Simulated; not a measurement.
# InSb: what symmetry allows forces and stress to be

```
In Sb
1.0
    -2.97872    3.04951    1.71410
     2.97872   -3.04951    1.71410
     2.97872    3.04951   -1.71410
In Sb
1 1
Direct
  0.20417 0.70417 0.50000
  0.04583 0.04583 0.00000
```

Method: DFT PBE, scalar-relativistic, plane waves, PAW.

Cutoff 420 eV; k points 14×14×14 on the computed 2-atom cell (Γ-centred); Gaussian smearing, width 0.10 eV; no spin polarisation.

This distorted cell has space group Imm2, with 4 operations.

Problem. Without a calculation: in which directions can each atom feel a force?

Solution. A force must be left unchanged by every operation that keeps its atom in place, so it lies in the space that those operations leave fixed. Atoms that the group maps onto each other feel forces of one size.
| atom | site symmetry | operations at the site | equivalent to atom | allowed force (Cartesian) |
| --- | --- | --- | --- | --- |
| In1 | mm2 | 4 | 1 | along (0.00, 0.00, 1.00) |
| Sb2 | mm2 | 4 | 2 | along (0.00, 0.00, 1.00) |

That leaves 2 independent force components of 6, tied by 1 condition that the forces sum to zero, so 1 remains. A relaxation in this cell that keeps the symmetry moves the atoms in these directions alone.

Problem. And the stress tensor?

Solution. It must be invariant under the point group, which leaves 3 independent components: yz, xz, xy vanish.

Problem. Do the computed values obey this?

Solution. Yes. Forces (eV/Å):
```
In1  0.000  0.000  0.124
Sb2  0.000  0.000 -0.124
```

Stress (GPa, compression positive, xx yy zz yz xz xy): -0.18 -4.80 -4.17 0.00 0.00 0.00. The program imposes the same operations on density, forces and stress, so this confirms the analysis and is no independent test of the calculation.

This form isn't the usual stable structure of the compound.

The PBE single point behind this (2 atoms in its input) took 52 s on one thread (processor not recorded). The program was a development build.
